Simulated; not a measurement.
Crystal: SbAs.

```xyz
2
Lattice="2.0327 1.1736 3.7166 -2.0327 1.1736 3.7166 0.0000 -2.3472 3.7166" Properties=species:S:1:pos:R:3 pbc="T T T"
Sb    0.0000    0.0000    8.5954
As    0.0000    0.0000    2.5544
```

The cell is a database's computed one.

- Program: an electronic-structure code
- Task: single point
- Functional: PBE
- Potentials or basis: all-electron LAPW, scalar-relativistic
- Cutoff: 251 eV (chosen from the basis error)
- Basis error allowed: 0.001 eV/atom
- k mesh: 8 × 8 × 8
- Occupations: fermi-dirac, width 0.05 eV
- Spin: no spin polarisation

On this cell: pressure 1.1 GPa; largest force 0.161 eV/Å; band gap on the k mesh none (metal or under the smearing width).

The same run follows on a disturbed copy (atoms moved at random, drawn with an rms of 0.05 Å):

```xyz
2
Lattice="2.0327 1.1736 3.7166 -2.0327 1.1736 3.7166 0.0000 -2.3472 3.7166" Properties=species:S:1:pos:R:3 pbc="T T T"
Sb    0.0511   -0.0581    8.5729
As   -0.0178    0.0026    2.5541
```

Q: What does the disturbed cell give?

A: The energy (extrapolated to zero smearing) moves by +6.9 meV/atom; pressure 0.9 GPa; largest force 0.362 eV/Å; band gap on the k mesh none (metal or under the smearing width).

Forces on the atoms (eV/Å):
```
Sb  -0.277  0.219 -0.081
As   0.277 -0.219  0.081
```

Stress tensor (GPa, compression positive):
```
 1.66 -0.57  1.28
-0.57  0.85 -1.04
 1.28 -1.04  0.23
```

Timing: of two timed runs behind this (PBE single point; inputs of 2 atoms), the shorter took 65 s of wall time and the longer 4.9 min, on one thread of Intel Xeon at 2.5 GHz (Skylake/Cascade Lake). Launch command: `dft run input.yaml --threads 1 --pin off --max-ram 3072MiB --backend cpu --events-out ev --progress --plain --runs-dir out`. The hosts were shared, so the times are rough. The program was a development build.
